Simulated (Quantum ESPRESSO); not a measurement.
PbS under changes of volume

One of the cells (26.664 Å³/atom); the others are scaled copies at fixed shape and fractional positions:

```xyz
4
Lattice="2.0800 -5.9913 0.0000 2.0800 5.9913 0.0000 0.0000 0.0000 4.2793" Properties=species:S:1:pos:R:3 pbc="T T T"
Pb    2.0800    4.4268    1.0698
Pb    2.0800   -4.4268    3.2095
S     2.0800    1.7399    1.0698
S     2.0800   -1.7399    3.2095
```

Measurements of this composition are mostly on another form, of space group No. 225.

* Program: Quantum ESPRESSO 7.5
* Functional: r2SCAN
* Potentials or basis: SG15 PBE 1.2
* Cutoff: 762 eV
* Density cutoff: 3048 eV
* k mesh: 4 × 4 × 3
* Occupations: fermi-dirac, width 0.05 eV
* Spin: no spin polarisation

| volume (Å³/atom) | energy over the lowest point (meV/atom) | pressure (GPa) | gap on the mesh (eV) |
| --- | --- | --- | --- |
| 25.064 | ? | ? | ? |
| 25.597 | 2.74 | 1.4 | 1.41 |
| 26.130 | 0.00 | 0.1 | 1.45 |
| 26.664 | 1.29 | -1.0 | 1.49 |
| 27.197 | 6.17 | -2.0 | 1.52 |
| 27.730 | 14.31 | -3.0 | 1.55 |
| 28.263 | 25.33 | -3.8 | 1.57 |

Task: What does the run at 25.064 Å³/atom give?

Result: Energy over the lowest point 9.98 meV/atom; pressure 2.8 GPa; gap on the mesh 1.36 eV.

Worked out: A Birch-Murnaghan fit of order 3 (a polynomial in V^(-2/3)) to the other rows has its minimum at 26.22 Å³/atom with B0 = V·E''(V) = 58 GPa and B' = 4.4 at fixed shape and positions, which overstates the stiffness. It gives 9.96 meV/atom at 25.064 Å³/atom, against the run's 9.98, and -dE/dV = 2.9 GPa, against 2.8. A straight line through the other rows of the gap, of slope 1.63 eV per unit of ln V, extrapolates to 1.38 eV, against the run's 1.36.

Energies are extrapolated to zero smearing.

Caveats: all runs use coarse meshes; the potentials were made for another functional, which shifts forces and pressure; spin-orbit coupling is left out, which as a rule narrows the gap of such compounds by several tenths of an eV; an odd mesh through Γ misses points on the zone boundary, where band edges often lie.

Cost: 7 timed runs behind this (r2SCAN single point; inputs of 4 atoms) took 1.7 to 1.8 min of wall time each (median 1.7 min), on 2 MPI ranks of Arm Neoverse V2. Launch command: `OMP_NUM_THREADS=1 mpirun -n 2 pw.x -nk 2 -in pw.in > pw.out`. The hosts were shared with other jobs, which can slow a run.
